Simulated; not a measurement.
## Zn3P2: do energies and stresses tell the same story?

Method: DFT PBEsol, scalar-relativistic, plane waves, PAW.

Cutoff 420 eV; k points 6×6×6 on the computed 10-atom cell (Γ-centred); Gaussian smearing, width 0.10 eV; no spin polarisation.

Relaxed cell: Pn-3m, a = 5.617 Å, b = 5.617 Å, c = 5.617 Å, α = 90.00°, β = 90.00°, γ = 90.00°, 10 atoms in the primitive cell. Whether it is the stable form of this composition wasn't checked.

Energies at zero smearing and pressures from the stress tensor, at volumes with shape and atoms relaxed:
```csv
V (Å³/atom),E − E(first) (meV/atom),P (GPa)
16.660,0.00,5.80
17.192,-13.86,2.64
17.723,-18.07,-0.01
18.255,-14.21,-2.23
18.787,-3.60,-4.11
```

Question: Check P = −dE/dV between neighbouring volumes, and get the bulk modulus from the pressures alone.

Answer: With 1 eV/Å³ = 160.2 GPa:
| middle V (Å³/atom) | −ΔE/ΔV (GPa) | mean P (GPa) |
| --- | --- | --- |
| 16.926 | 4.176 | 4.223 |
| 17.458 | 1.270 | 1.319 |
| 17.989 | -1.162 | -1.119 |
| 18.521 | -3.200 | -3.169 |

The two differ by 0.05 GPa at most. The mean of two end pressures misses the average over a step by about ΔV² P″/12, up to 0.05 GPa here; with that taken off 0.01 GPa remains. Around V = 17.723 Å³/atom, the two neighbours give B = −V ΔP/ΔV = 17.723 × 4.88 / 1.063 = 81.3 GPa, against B0 = 81.0 GPa from the Birch–Murnaghan fit of the energies.

Wall times with 10 atoms in the input, where recorded: PBEsol single point (8 runs), 2.8 to 47 s each; PBEsol cell relaxation, 14 s. They ran on 2 threads of AMD EPYC 9R45 (Zen 5) or Arm Neoverse V2. The times give a sense of scale, and aren't a controlled comparison. The hosts were shared with other jobs. The program was a development build.
